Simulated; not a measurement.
## Rb₂CO₃: ¹⁷O NMR of the central transition

Cell: a computed structure from the Materials Project (it need not be an observed phase), taken as it stands.

Space group P2_1/c (No. 14); a = 5.8586, b = 10.0276, c = 7.4069 Å, β = 98.43°.

| site | Wyckoff | site symmetry | x | y | z |
| --- | --- | --- | --- | --- | --- |
| Rb1 | 4e | 1 | 0.2624 | 0.2754 | 0.0251 |
| Rb5 | 4e | 1 | 0.2406 | 0.9178 | 0.1887 |
| C | 4e | 1 | 0.2487 | 0.5822 | 0.2608 |
| O13 | 4e | 1 | 0.0705 | 0.8467 | 0.7856 |
| O17 | 4e | 1 | 0.4123 | 0.8667 | 0.6827 |
| O21 | 4e | 1 | 0.2628 | 0.4594 | 0.3178 |

One atom of each set is listed.

Level of theory: DFT, PBE, plane waves and PAW, scalar-relativistic, 420 eV cutoff, Γ-centred 4×2×3 k-points, Fermi–Dirac smearing 0.02 eV.

¹⁷O has I = 5/2 and Q = -25.58 mb (Pyykkö 2018); at 7.05 T its Larmor frequency is ν₀ = 40.7 MHz. Only the quadrupole interaction is simulated: positions count from each site's isotropic chemical shift, and J coupling is left out, as are shift anisotropy and dipolar coupling, which fast spinning averages.

Q: What does the ¹⁷O spectrum (fast magic-angle spinning) show for each site?

A: 

```csv
site,first shell,C_Q (MHz),η,P_Q (MHz),δ_QIS (ppm),breadth (kHz)
O13,1 C at 1.30 Å; also 5 Rb at 2.84–3.09 Å,7.40,0.95,8.44,-258,23.2
O17,1 C at 1.30 Å; also 4 Rb at 2.78–3.03 Å,7.43,0.92,8.41,-256,23.2
O21,1 C at 1.30 Å; also 5 Rb at 2.81–3.03 Å,7.36,0.97,8.43,-258,23.1
```

δ_QIS = −(ν_Q²/30ν₀²)[I(I+1) − 3/4](1 + η²/3) × 10⁶ ppm with ν_Q = 3|C_Q|/[2I(2I−1)]; it falls as 1/B₀² in ppm, and the breadth as 1/B₀ in kHz.

The broadest static pattern spans 79 kHz. The table holds for spinning faster than that; slower spinning leaves sidebands.

Hardware: 1 thread of Arm Neoverse V1 (aarch64; 8 cores open to the job, memory cap 2.5 GiB, no GPU), a shared host with a load of 0.3 a core. Wall time 79 s, CPU time 79 s, peak memory 0.86 GiB.
